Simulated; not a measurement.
# Co2As (P-6m2): notebook, part 2 of 2

The steps go on from the part before.

## Step 10: Phonons, PBE, collinear spin, ferromagnetic start

File input.yaml:

```yaml
crystal:
  lattice:
    - [3.9156008045, 0.0, 0.0]
    - [-1.9578004022, 3.3910097678, 0.0]
    - [0.0, 0.0, 2.760496]
  atoms:
    - { symbol: As, position: [0.0, 0.0, 0.5] }
    - { symbol: Co, position: [0.3333333333, 0.6666666667, 0.5], spin: 2.0 }
    - { symbol: Co, position: [0.6666666667, 0.3333333333, 0.0], spin: 2.0 }
hamiltonian:
  xc: pbe
  pseudopotentials: { kind: paw }
magnetization:
  spin_polarized: true
kpoints:
  mp_grid: { grid: [8, 8, 8] }
scf:
  occupations: { method: fermi_dirac, width: 0.05 }
phonons:
  method: dfpt
```

Potentials or basis: built-in PAW.

On the command line:

```bash
dft run input.yaml --threads 2 --pin off --max-ram 5632MiB --backend cpu --events-out ev --progress --plain --runs-dir out
```

Output:

```text
Warning: RAYON_NUM_THREADS=2 ignored (pool sized by the plan → 2); use --threads N
zone centre: on kpoints.mp_grid the ground state, and the responses unless they are solved on pairs of k-points, stand on 105 of the mesh's 512 k-points, reduced under 4 symmetry operations, with k and −k counted as one. Each operation leaves every solved displacement unchanged or reverses it
Engine: dft, x86_64-unknown-linux-gnu
Pseudopotentials: kind: paw
Pseudopotential: As, paw, valence charge 15, recommended cutoff 420 eV (normal), As.paw
Pseudopotential: Co, paw, valence charge 17, recommended cutoff 420 eV (normal), Co.paw
Functional definition: PBE
  parameter kappa = 0.804
  parameter beta = 0.06672455060314922
  exchange = pbe_x(kappa = kappa, mu = beta*pi^2/3)
  correlation = pbe_c(beta = beta)
Crystal: 3 atoms, lattice volume = 36.653 Å³
Basis set: ecut = 420 eV, 705 PW (Γ), exchange–correlation on 54×54×40 points (8 copies of the dense FFT grid, shifted against one another)
Bands: 32, of which v1, the nominal top of the filled ones, is band 25 counted from 1 (24 counted from 0)
Symmetry: 12 space group operations
Space group: P-6m2 (ITA 187), of the structure as read, at distance tolerance 3.3e-5 Å
Magnetic group: BNS 187.209 (UNI 1439), of the structure as read, at distance tolerance 3.3e-5 Å
k-points: 50 of 512 (time reversal used)
Non-local potential: As, projectors of the file, l = 0: 2, l = 1: 2, l = 2: 3, l = 3: 1
Non-local potential: Co, projectors of the file, l = 0: 3, l = 1: 2, l = 2: 3, l = 3: 1
PAW form: soft (Blöchl's): semilocal exchange-correlation on the pseudo side does not see the compensation charge
PAW one-centre angular grid: As, 590 points (default); XC on 64 Gauss nodes
PAW one-centre angular grid: Co, 590 points (default); XC on 64 Gauss nodes
Initial density: superposition of atomic densities (chi_scale 0.1, normalization cell)
Starting moments: Σ|m| = 4 μB on 2 of 3 sites
Initial wavefunctions: pseudopotential atomic-orbital guess
Functional: x = pbe(κ = 0.804, μ = 0.2195149727645171), c = pbe(β = 0.06672455060314922)
SCF 1 converged in 14 iterations: F = -15108.223897 eV  dr2 = 3.84e-9
a single point of the input's cell can leave the moments in the input for a lower state (scf.lower_state_search): this run first made a single point of its cell. This run's own SCFs start from the density of the state that the single point found, with the moments in the input. The single point stayed on the moments in the input.
k-points: 105 of 512 (irreducible under 4 space group operations, time reversal used)
Initial density: read from a saved state, or passed on in memory by an earlier SCF of this step, an earlier step, the calling program or the single point that the run made first
Stability of the state it starts from, as read at its close in the collinear treatment: not read negative (Ritz values of 1 − χ₀K, real part plus size of imaginary part, from 0.64 to 0.76, by its mixing steps under the symmetry group of the SCF that read it); its run was given moments
Starting moments: Σ|m| = 4 μB on 2 of 3 sites; this step starts from the density that it was given
iter 1 solved again at ethr=2.98e-8 eV; its pass at ethr=3.10e-3 eV (dr2=1.46e-5 eV) is discarded
SCF iter   1: F=—  HF=-15108.223898 eV  |F-HF|=—  |Δ(HF+E_count)|=         —  Δρ=2.20e-6 (↑1.04e-6 ↓2.20e-6)  dr2=1.91e-9  dr2_m=2.13e-10  M=1.620 μB ∫|m|=1.835 μB  β_m=0.65  ethr=2.98e-8  ⟨swp⟩=3.8  Hψ=45661  notcnv=0
preconditioner: auto → none  [metal: Δε(μ)=0.011 eV  Ē_g=9.025 eV  σ=0.050 eV  W_gap=0.05  n_scr=6 (ndim 8)  ℏωp=29.4 eV  f_vac=0.000  D(μ)=3.99/eV (n_scr^D=56)]
SCF iter   2: F=—  HF=-15108.223897 eV  |F-HF|=—  |Δ(HF+E_count)|=   6.30e-7  Δρ=2.31e-6 (↑2.31e-6 ↓1.83e-6)  dr2=3.59e-9  dr2_m=4.57e-11  M=1.620 μB ∫|m|=1.835 μB  β_m=0.30  ethr=3.91e-12  ⟨swp⟩=3.0  Hψ=15373  notcnv=0
SCF iter   3: F=—  HF=-15108.223897 eV  |F-HF|=—  |Δ(HF+E_count)|=  6.51e-10  Δρ=4.93e-7 (↑3.88e-7 ↓4.93e-7)  dr2=4.53e-11  dr2_m=5.82e-11  M=1.620 μB ∫|m|=1.835 μB  β_m=0.49  ethr=3.91e-12  ⟨swp⟩=2.0  Hψ=11798  notcnv=0
SCF iter   4: F=—  HF=-15108.223897 eV  |F-HF|=—  |Δ(HF+E_count)|=  4.00e-11  Δρ=2.87e-7 (↑2.87e-7 ↓1.98e-7)  dr2=8.71e-12  dr2_m=1.85e-11  M=1.620 μB ∫|m|=1.835 μB  β_m=0.57  ethr=1.00e-12  ⟨swp⟩=1.0  Hψ=6721  notcnv=0
SCF iter   5: F=—  HF=-15108.223897 eV  |F-HF|=—  |Δ(HF+E_count)|=  3.09e-11  Δρ=1.94e-7 (↑6.60e-8 ↓1.94e-7)  dr2=1.18e-11  dr2_m=3.05e-12  M=1.620 μB ∫|m|=1.835 μB  β_m=0.61  ethr=1.00e-12  ⟨swp⟩=1.0  Hψ=6720  notcnv=0
SCF iter   6: F=—  HF=-15108.223897 eV  |F-HF|=—  |Δ(HF+E_count)|=  2.00e-11  Δρ=1.67e-7 (↑1.67e-7 ↓7.26e-8)  dr2=8.10e-12  dr2_m=2.39e-12  M=1.620 μB ∫|m|=1.835 μB  β_m=0.52  ethr=1.00e-12  ⟨swp⟩=1.0  Hψ=6721  notcnv=0
SCF iter   7: F=—  HF=-15108.223897 eV  |F-HF|=—  |Δ(HF+E_count)|=  3.64e-12  Δρ=6.02e-8 (↑2.26e-8 ↓6.02e-8)  dr2=8.88e-13  dr2_m=4.44e-13  M=1.620 μB ∫|m|=1.835 μB  β_m=0.74  ethr=1.00e-12  ⟨swp⟩=1.0  Hψ=6720  notcnv=0
SCF iter   8: F=—  HF=-15108.223897 eV  |F-HF|=—  |Δ(HF+E_count)|=  3.64e-12  Δρ=5.31e-8 (↑1.91e-8 ↓5.31e-8)  dr2=4.42e-13  dr2_m=3.62e-13  M=1.620 μB ∫|m|=1.835 μB  β_m=0.78  ethr=1.00e-12  ⟨swp⟩=1.0  Hψ=6720  notcnv=0
SCF iter   9: F=—  HF=-15108.223897 eV  |F-HF|=—  |Δ(HF+E_count)|=    0.00e0  Δρ=3.25e-8 (↑2.04e-8 ↓3.25e-8)  dr2=2.13e-13  dr2_m=1.88e-13  M=1.620 μB ∫|m|=1.835 μB  β_m=0.89  ethr=1.00e-12  ⟨swp⟩=1.0  Hψ=6720  notcnv=0
SCF iter  10: F=-15108.223897 eV  HF=-15108.223897 eV  |F-HF|=0.00e0  |Δ(HF+E_count)|=    0.00e0  Δρ=5.91e-8 (↑2.58e-8 ↓5.91e-8)  dr2=2.10e-12  dr2_m=1.03e-13  M=1.620 μB ∫|m|=1.835 μB  ethr=1.00e-12  ⟨swp⟩=3.0  Hψ=23191  notcnv=0
SCF 2 converged in 10 iterations: F = -15108.223897 eV  dr2 = 2.10e-12
DFPT response loops at Γ: preconditioner auto → Kerker (q_TF=auto, 2.864 Å⁻¹) (partly filled bands, converged f_vac=0.000); β = 1.00, the filter's whole step (`scf.mixing.beta` (0.30) is not read by the response loops under this deck's `scf.mixing.preconditioner`; to damp them name `kerker` or `kerker_dos`, under which they read `scf.mixing.beta`, and type it under 1.00, their step now; both keys bind the ground state too); Broyden in place of MSR1
SCF converged after 10 iterations
Magnetization: 1.6204 μB (25.3102 up, 23.6898 down)
Absolute magnetization: 1.8351 μB (∫|ρ↑−ρ↓|, with the PAW one-centre terms)
Spin contamination: 0.0258 ħ² per cell (⟨S²⟩ above its minimum at these occupations)
Per-site moments (μB) at R_I (Å): [(-0.014162899163126307, 0.9325276861416704), (0.6703650146431939, 0.9325276861416704), (1.047271923838667, 1.0925977882716162)]
Free energy (F): -15108.223897 eV
Harris-Foulkes:  -15108.223897 eV  (|F-HF|=0.00e0)
Internal energy: -15108.190855 eV  (E = F + TS)
E sigma→0 (E₀):  -15108.207376 eV
Entropy (-TS):   -0.033042 eV (-11.014 meV/atom)
Fermi energy:    18.063592 eV
--- Per-component energies (eV) ---
  E_band       = -633.553517
  E_kinetic    = 1013.405073
  E_local      = -7154.896778  (includes V_loc(G=0)·N_el)
  E_nonlocal   = 250.565209
  E_hartree    = 3253.575041
  E_xc         = -397.160883
  E_vxc        = -489.777975  (∫ρ·V_xc dr)
  E_paw        = -4874.090753  (= ΣΔE_a)
  E_vpaw       = -759.999426  (= ΣTr[D̂ρ^β])
  E_aug_tail   = 0.000169  (compensation charges beyond the density's cutoff)
  E_ewald      = -7199.587933
  E_smearing   = -0.033042  (= −TS)
  E_closure    = 0.000000  (closes the sum)
  Σ components = -15108.223897   (vs F -15108.223897, Δ=0.00e0)
--- Band table (eV; the first three rows and the last of 210) ---
  k-point 0 ↑: bands = ["-77.2789", "-77.1475", "-40.8037", "-40.5319", "-40.5319", "-40.4355", "-40.4355", "-40.3408", "-18.4199", "-18.3217", "-18.3217", "-18.2526", "-18.2526", "3.4701", "12.6803", "12.6803", "14.3822", "15.5731", "15.9381", "15.9381", "16.2131", "16.2131", "17.2385", "17.2385", "19.0066", "20.4898", "20.4898", "21.6354", "21.6354", "21.6847", "26.4355", "28.6570"]
  k-point 1 ↑: bands = ["-77.2780", "-77.1470", "-40.8117", "-40.5285", "-40.5285", "-40.4373", "-40.4373", "-40.3490", "-18.4085", "-18.3254", "-18.3254", "-18.2523", "-18.2523", "3.7552", "12.7850", "12.7850", "14.3717", "15.7050", "15.7050", "15.8535", "16.2281", "16.2281", "17.3006", "17.3006", "19.0768", "19.8486", "20.5005", "20.5005", "22.0816", "22.0816", "26.5973", "31.0610"]
  k-point 2 ↑: bands = ["-77.2760", "-77.1459", "-40.8310", "-40.5198", "-40.5198", "-40.4425", "-40.4425", "-40.3690", "-18.3808", "-18.3343", "-18.3343", "-18.2515", "-18.2515", "4.5837", "13.0338", "13.0338", "13.6944", "15.2602", "15.2602", "16.3144", "16.3144", "16.5647", "17.3735", "17.3735", "17.7200", "19.5493", "20.5342", "20.5342", "23.2416", "23.2416", "26.4883", "29.7710"]
  k-point 104 ↓: bands = ["-76.3369", "-76.0440", "-39.8110", "-39.8051", "-39.4550", "-39.4531", "-39.3539", "-39.3336", "-18.3496", "-18.3489", "-18.3398", "-18.2578", "-18.2564", "7.5181", "11.4058", "12.9272", "14.2069", "15.1902", "16.0553", "16.3823", "16.4383", "16.6739", "17.8839", "18.2926", "18.5926", "18.8621", "19.9468", "20.3984", "22.5214", "25.9975", "27.8958", "28.7399"]
--- Phonons (Γ-DFPT): 6 representative perturbations + reference, on 105 of 512 k-points (Σ response iterations 18) ---
  k mesh reduced under 4 symmetry operations, with k and −k counted as one. Each operation leaves every solved displacement unchanged or reverses it
  ASR residual: 6.738e-4 → 0.000e0 eV/Å²; symmetrization residual: 1.480e-5 eV/Å²
  ASR residual per site (eV/Å²): 1.01e-5 2.53e-4 6.74e-4
  Γ frequencies (cm⁻¹): -72.15 0.00 0.00 0.00 144.60 144.60 187.07 314.37 314.37
  non-analytic LO–TO correction: not included (Born effective charges unavailable; polar crystals: no LO–TO splitting at Γ)
```

Wall time 2.2 min (2 threads of Intel Xeon at 2.70GHz, shared host); peak memory 0.99 GiB.

What came out:

```
Free energy                   : -15108.2239 eV
Band gap on the k mesh        : none (metal or under the smearing width)
Net moment                    : 1.62 μB per cell
Absolute moment               : 1.84 μB per cell
Site moments                  : As -0.01; Co +0.67, +1.05 μB
Highest phonon frequency at Γ : 314 cm⁻¹
Most unstable mode            : 72i cm⁻¹
```

Levels at points of the mesh, in eV from the Fermi level:
Spin up:
```
             k point  band 22  band 23  band 24  band 25  band 26  band 27  band 28  band 29
  (0.00, 0.00, 0.00)    -1.85    -0.83    -0.83     0.94     2.43     2.43     3.57     3.57
 (0.00, 0.00, -0.50)    -0.73    -0.73    -0.67    -0.38     2.56     2.56     4.32     4.55
 (0.00, -0.50, 0.00)    -2.06    -1.33    -1.06    -0.93    -0.62     2.62     5.49     9.86
(0.00, -0.50, -0.50)    -1.98    -1.40    -0.91    -0.78     0.49     1.56     2.15     5.59
 (-0.50, 0.00, 0.00)    -2.06    -1.33    -1.06    -0.93    -0.62     2.62     5.49     9.86
(-0.50, 0.00, -0.50)    -1.98    -1.40    -0.91    -0.78     0.49     1.56     2.15     5.59
```
Spin down:
| k point | band 19 | band 20 | band 21 | band 22 | band 23 | band 24 | band 25 | band 26 | band 27 | band 28 |
| --- | --- | --- | --- | --- | --- | --- | --- | --- | --- | --- |
| (0.00, 0.00, 0.00) | -1.49 | -1.49 | -1.01 | -1.01 | 0.06 | 0.06 | 1.41 | 2.97 | 2.97 | 3.61 |
| (0.00, 0.00, -0.50) | -2.72 | -0.59 | -0.59 | 0.11 | 0.11 | 0.52 | 0.61 | 2.78 | 2.78 | 4.40 |
| (0.00, -0.50, 0.00) | -1.62 | -1.37 | -1.27 | -1.25 | -0.53 | -0.18 | -0.12 | 0.30 | 3.06 | 5.61 |
| (0.00, -0.50, -0.50) | -2.24 | -1.96 | -1.93 | -1.27 | -0.55 | 0.05 | 0.33 | 1.24 | 2.16 | 2.75 |
| (-0.50, 0.00, 0.00) | -1.62 | -1.37 | -1.27 | -1.25 | -0.53 | -0.18 | -0.12 | 0.30 | 3.06 | 5.61 |
| (-0.50, 0.00, -0.50) | -2.24 | -1.96 | -1.93 | -1.27 | -0.55 | 0.05 | 0.33 | 1.24 | 2.16 | 2.75 |

Phonon frequencies in cm⁻¹ (negative: imaginary):
| q point | frequencies |
| --- | --- |
| (0.000, 0.000, 0.000) | -72 0 0 0 145 145 187 314 314 |

Caveat: some modes are imaginary.
